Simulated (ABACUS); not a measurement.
# TaRu (P4/mmm) in ABACUS: equation of state, part 2 of 2

ABACUS 3.10.1. Earlier steps stand in the parts before.

### Step 8. Equation of state, PBE, 16.74 Å³/atom (volume scaled by 1.06)

INPUT reads:

```
INPUT_PARAMETERS
suffix              TaRu
calculation         scf
basis_type          pw
pseudo_dir          ./
symmetry            1
dft_functional      pbe
ecutwfc             84
pseudo_rcut         10
nspin               1
nbands              19
ks_solver           dav
smearing_method     fd
smearing_sigma      0.00367493
scf_thr             1e-08
scf_nmax            100
mixing_type         broyden
mixing_beta         0.7
cal_force           1
cal_stress          1
kpar                4
```

STRU reads:

```
ATOMIC_SPECIES
Ta 180.9479 Ta.upf
Ru 101.0700 Ru.upf

LATTICE_CONSTANT
1.8897261246

LATTICE_VECTORS
3.1128779469 0.0000000000 0.0000000000
0.0000000000 3.1128779469 0.0000000000
0.0000000000 0.0000000000 3.4554678552

ATOMIC_POSITIONS
Direct

Ta
0.0
1
0.5000000000 0.5000000000 0.5000000000 1 1 1

Ru
0.0
1
0.0000000000 0.0000000000 0.0000000000 1 1 1
```

KPT reads:

```
K_POINTS
0
Gamma
9 9 8 0 0 0
```

Potentials or basis: PseudoDojo NC SR 0.4.1 PBE standard, plane waves.

Run with:

```console
$ OMP_NUM_THREADS=1 mpirun -np 4 abacus > log
```

running log:

```text
ABACUS v3.10.1

               Atomic-orbital Based Ab-initio Computation at UStc

 ------------------------------------------------------------------------------------

 READING GENERAL INFORMATION
                           global_out_dir = OUT.TaRu/
                           global_in_card = INPUT
                               pseudo_dir = ./
                              orbital_dir =
                                    DSIZE = 4
                                    GSIZE = 1

 READING UNITCELL INFORMATION
                                    ntype = 2
                  lattice constant (Bohr) = 1.88973
              lattice constant (Angstrom) = 1

 READING ATOM TYPE 1
                               atom label = Ta
                      L=0, number of zeta = 1
                      L=1, number of zeta = 1
                      L=2, number of zeta = 1
             number of atom for this type = 1

 READING ATOM TYPE 2
                               atom label = Ru
                      L=0, number of zeta = 1
                      L=1, number of zeta = 1
                      L=2, number of zeta = 1
             number of atom for this type = 1

                        TOTAL ATOM NUMBER = 2
DIRECT COORDINATES
    atom                   x                   y                   z     mag                  vx                  vy                  vz
taud_Ta1            0.5000000000        0.5000000000        0.5000000000  0.0000        0.0000000000        0.0000000000        0.0000000000
taud_Ru1            0.0000000000        0.0000000000        0.0000000000  0.0000        0.0000000000        0.0000000000        0.0000000000

                          Volume (Bohr^3) = 225.958
                             Volume (A^3) = 33.4835

 Lattice vectors: (Cartesian coordinate: in unit of a_0)
             +3.11288                  +0                  +0
                   +0            +3.11288                  +0
                   +0                  +0            +3.45547
 Reciprocal vectors: (Cartesian coordinate: in unit of 2 pi/a_0)
            +0.321246                  -0                  +0
                   -0           +0.321246                  -0
                   +0                  -0           +0.289396
 The esolver type has been set to : ksdft_pw

                PAO radial cut off (Bohr) = 10

 Read in pseudopotential file is Ta.upf
                     pseudopotential type = NC
          exchange-correlation functional = PBE
                 nonlocal core correction = 1
                        valence electrons = 13
                                     lmax = 3
                           number of zeta = 4
                     number of projectors = 8
                           L of projector = 0
                           L of projector = 0
                           L of projector = 1
                           L of projector = 1
                           L of projector = 2
                           L of projector = 2
                           L of projector = 3
                           L of projector = 3
                PAO radial cut off (Bohr) = 10

 Read in pseudopotential file is Ru.upf
                     pseudopotential type = NC
          exchange-correlation functional = PBE
                 nonlocal core correction = 1
                        valence electrons = 16
                                     lmax = 2
                           number of zeta = 4
[... 5 lines left out ...]
                           L of projector = 2
                           L of projector = 2
     initial pseudo atomic orbital number = 20

 SETUP THE ELECTRONS NUMBER
            electron number of element Ta = 13
      total electron number of element Ta = 13
            electron number of element Ru = 16
      total electron number of element Ru = 16
            AUTOSET number of electrons:  = 29
                           occupied bands = 15
                                   NBANDS = 19
                                   NLOCAL = 18
[... 88 lines left out ...]
       4  0.33333333  0.00000000  0.00000000  0.0062       3
       5  0.44444444  0.00000000  0.00000000  0.0062       4
       6  0.11111111  0.11111111  0.00000000  0.0062      10
[... 22 lines left out ...]
      29  0.44444444  0.33333333  0.12500000  0.0247     112
      30  0.44444444  0.44444444  0.12500000  0.0123     121
[... 45 further k points ...]

                               nkstot now = 75
[... K-POINTS DIRECT COORDINATES: 75 rows ...]

           k-point number in this process = 19
       minimum distributed K point number = 18
[... stars of the k points ...]

[... K-POINTS CARTESIAN COORDINATES: 19 rows ...]

[... K-POINTS DIRECT COORDINATES: 19 rows ...]

 SETUP PLANE WAVES FOR WAVE FUNCTIONS
     energy cutoff for wavefunc (unit:Ry) = 84
              fft grid for wave functions = [ 36, 36, 40 ]
                    number of plane waves = 3593
                         number of sticks = 261

 PARALLEL PW FOR WAVE FUNCTIONS
     PROC   COLUMNS(POT)             PW
        1            261           3593
 --------------- sum -------------------
        1            261           3593

 SETUP NONLOCAL PSEUDOPOTENTIALS IN PLANE WAVE BASIS
 Ta non-local projectors:
 projector 1 L=0
 projector 2 L=0
 projector 3 L=1
 projector 4 L=1
 projector 5 L=2
 projector 6 L=2
 projector 7 L=3
 projector 8 L=3
 Ru non-local projectors:
 projector 1 L=0
 projector 2 L=0
 projector 3 L=1
 projector 4 L=1
 projector 5 L=2
 projector 6 L=2
      TOTAL NUMBER OF NONLOCAL PROJECTORS = 50

 Init Non-Local PseudoPotential table :
 Init Non-Local-Pseudopotential done.

                                     npwx = 2963

 Make real space PAO into reciprocal space.
       max mesh points in Pseudopotential = 1001
     dq(describe PAO in reciprocal space) = 0.01
                                    max q = 1104

 number of pseudo atomic orbitals for Ta is 4
WARNING: norm of atomic wavefunction # 3 of atomic type Ta is 0.999937, renormalized
WARNING: norm of atomic wavefunction # 4 of atomic type Ta is 0.999865, renormalized

 number of pseudo atomic orbitals for Ru is 4
WARNING: norm of atomic wavefunction # 3 of atomic type Ru is 0.999995, renormalized
WARNING: norm of atomic wavefunction # 4 of atomic type Ru is 0.999648, renormalized

 -------------------------------------------
 SELF-CONSISTENT
 -------------------------------------------
                                 init_chg = atomic

 PW ALGORITHM --------------- ION=   1  ELEC=   1--------------------------------

 Density error is 0.330258025812
                          Error Threshold = 0.01
----------------------------------------------------------
     Energy           Rydberg                 eV
----------------------------------------------------------
 E_KohnSham     -332.2565968143      -4520.5829147628
 E_Harris       -338.3422899324      -4603.3830174483
 E_Fermi        1.5285107775         20.7964560285
----------------------------------------------------------
[... 87 lines left out ...]
 Density error is 5.40232199985e-11
                          Error Threshold = 1.0536298855e-10
----------------------------------------------------------
     Energy           Rydberg                 eV
----------------------------------------------------------
 E_KohnSham     -332.4124656203      -4522.7036186655
 E_KS(sigma->0) -332.4116790194      -4522.6929164115
 E_Harris       -332.4124869586      -4522.7039089871
 E_band         -15.4997254926       -210.8845841347
 E_one_elec     -64.9167177631       -883.2372570365
 E_Hartree      48.8447009112        664.5662494985
 E_xc           -63.6299737669       -865.7302068209
 E_Ewald        -252.7089017997      -3438.2809997986
 E_entropy(-TS) -0.0015732018        -0.0214045080
 E_descf        0.0000000000         0.0000000000
 E_exx          0.0000000000         0.0000000000
 E_Fermi        1.4727803844         20.0382051299
----------------------------------------------------------

 charge density convergence is achieved
 final etot is -4522.7036187 eV
 EFERMI = 20.03820513 eV

 STATE ENERGY(eV) AND OCCUPATIONS    NSPIN == 1
 1/19 kpoint (Cartesian) = 0.0000 0.0000 0.0000 (2931 pws)
       1       -52.8758     0.00308642
       2       -48.5878     0.00308642
       3       -22.8582     0.00308642
       4       -22.8283     0.00308642
       5       -22.8283     0.00308642
       6       -14.9569     0.00308642
[... 104 lines left out ...]
       6       -14.9549      0.0123457
[... 11 lines left out ...]
      18        22.7034    8.74774e-26
      19        24.0772    1.02188e-37

[... levels at 13 further k points ...]

------------------------------------------------------------------------------------------
 TOTAL-FORCE (eV/Angstrom)
------------------------------------------------------------------------------------------
                       Ta1         0.0000000000         0.0000000000         0.0000000000
                       Ru1         0.0000000000         0.0000000000         0.0000000000
------------------------------------------------------------------------------------------

----------------------------------------------------------------
 TOTAL-STRESS (KBAR)
----------------------------------------------------------------
      -106.0020421196         0.0000000000         0.0000000000
         0.0000000000      -106.0020421196         0.0000000000
        -0.0000000000         0.0000000000       -97.9908184778
----------------------------------------------------------------
 TOTAL-PRESSURE: -103.331634 KBAR

 --------------------------------------------
 !FINAL_ETOT_IS -4522.7036186655186611 eV
 --------------------------------------------
```

Hardware: 4 MPI ranks of Intel Xeon 6975P-C (Granite Rapids), shared host.

Results:

```
Free energy            : -4522.7036 eV
Pressure               : -10.3 GPa
Band gap on the k mesh : none (metal or under the smearing width)
```

### Step 9. Equation of state, PBE

Potentials or basis: PseudoDojo NC SR 0.4.1 PBE standard, plane waves.

No new run: the results of the series are fitted here.

Results:

* Equilibrium volume: 16.01 Å³/atom
* Bulk modulus at fixed shape and positions: 253 GPa
* Pressure derivative of the bulk modulus: 4.3

Energy against volume, from the lowest point:
```
volume (Å³/atom)  energy (meV/atom)
          14.846              75.17
          15.162              38.12
          15.478              14.08
          15.794               1.76
          16.110               0.00
          16.426               7.75
          16.742              24.07
```

Caveat: the cell was scaled at fixed shape and fractional positions, which overstates the stiffness of a crystal with free parameters, most of all of layers and chains.
